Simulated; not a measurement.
# ZnCdO2 under changes of volume

One of the cells (14.672 Å³/atom); the others are scaled copies at fixed shape and fractional positions:

```
Cd Zn O
1.0
     3.44643    0.00000    0.00000
    -1.72322    2.98470    0.00000
     0.00000    0.00000    5.70527
Cd Zn O
1 1 2
Cartesian
  1.7232 0.9949 2.7981
  0.0000 0.0000 5.6878
  0.0000 0.0000 3.7120
  1.7232 0.9949 0.5591
```

The cell comes from a database or a generator and needn't be the stable form of this composition.

- Program: an electronic-structure code
- Functional: PBEsol
- Potentials or basis: all-electron LAPW, scalar-relativistic
- Cutoff: 428 eV (chosen from the basis error)
- Basis error allowed: 0.001 eV/atom
- k mesh: 9 × 9 × 5
- Occupations: fermi-dirac, width 0.05 eV
- Spin: no spin polarisation

```tsv
volume (Å³/atom)	energy over the lowest point (meV/atom)	pressure (GPa)	largest force (eV/Å)
13.792	0.00	0.3	0.101
14.085	1.78	-2.2	0.034
14.378	7.89	-4.4	0.069
14.672	17.84	-6.4	0.120
14.965	31.21	-8.2	0.166
15.259	?	?	?
15.552	66.68	-11.1	0.248
```

**Question.** What does the run at 15.259 Å³/atom give?

**Answer.** Energy over the lowest point 47.60 meV/atom; pressure -9.7 GPa; largest force 0.209 eV/Å.

Worked out: A Birch-Murnaghan fit of order 3 (a polynomial in V^(-2/3)) to the other rows has its minimum at 13.83 Å³/atom with B0 = V·E''(V) = 124 GPa and B' = 4.6 at fixed shape and positions, which overstates the stiffness. It gives 47.63 meV/atom at 15.259 Å³/atom, against the run's 47.60, and -dE/dV = -9.7 GPa, against -9.7.

Energies are extrapolated to zero smearing.

Time and hardware: 7 timed runs behind this (PBEsol single point; inputs of 4 atoms) took 58 to 64 s of wall time each (median 61 s), on 2 threads of Arm Neoverse V2. Launch command: `dft run input.yaml --threads 2 --pin off --max-ram 8192MiB --backend cpu --events-out ev --progress --plain --runs-dir out`. The hosts were shared, so the times are rough. The program was a development build.
